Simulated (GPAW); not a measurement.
# Zr: relaxation of cell and atoms with SCAN

Crystal: Zr.

```
Zr
1.0
     3.23200    0.00000    0.00000
    -1.61600    2.79899    0.00000
     0.00000    0.00000    5.14700
Zr
2
Direct
  0.66667 0.33333 0.75000
  0.33333 0.66667 0.25000
```

| Item | Value |
| --- | --- |
| Program | GPAW 26.7.0 |
| Task | relaxation of cell and atoms |
| Functional | SCAN |
| Potentials or basis | GPAW PAW data sets (gpaw-data 1.2.1) |
| Cutoff | 600 eV |
| Basis | pw |
| k mesh | 7 × 7 × 4 |
| Occupations | fermi-dirac, width 0.05 eV |
| Spin | no spin polarisation |
| Maxiter | 150 |
| Optimizer | BFGS |
| Fmax | 0.05 eV/Å |
| Max steps | 40 |
| Convergence | density=1e-06 energy=1e-06 eigenstates=1e-10 |

| Quantity | Value |
| --- | --- |
| Pressure after relaxing | 0.1 GPa |
| Band gap on the k mesh | none (metal or under the smearing width) |

Stress tensor (GPa, compression positive):
```
 0.22  0.00  0.00
 0.00  0.22  0.00
 0.00  0.00 -0.22
```

Final structure:
```xyz
2
Lattice="3.2320 0.0000 0.0000 -1.6160 2.7990 0.0000 0.0000 0.0000 5.1470" Properties=species:S:1:pos:R:3 pbc="T T T"
Zr    1.6160    0.9330    3.8603
Zr    0.0000    1.8660    1.2868
```

Levels at points of the mesh, in eV from the Fermi level:
| k point | band 8 | band 9 | band 10 | band 11 | band 12 | band 13 | band 14 | band 15 | band 16 | band 17 |
| --- | --- | --- | --- | --- | --- | --- | --- | --- | --- | --- |
| (0.00, 0.00, 0.00) | -27.47 | -6.06 | -3.30 | 0.86 | 0.87 | 0.96 | 1.01 | 1.59 | 1.59 | 2.27 |
| (0.00, 0.00, 0.50) | -27.54 | -4.27 | -4.27 | -0.10 | -0.10 | 0.77 | 0.77 | 0.78 | 0.78 | 4.14 |

It took 63 s on 1 thread of Arm Neoverse V2, with other jobs on the host, peak memory 0.25 GiB.

Caveat: the relaxation stopped at its first step, so nothing moved; the real-space grid changes only in steps as the cell moves; the PAW data sets were made with another functional, which shifts forces and pressure a little.
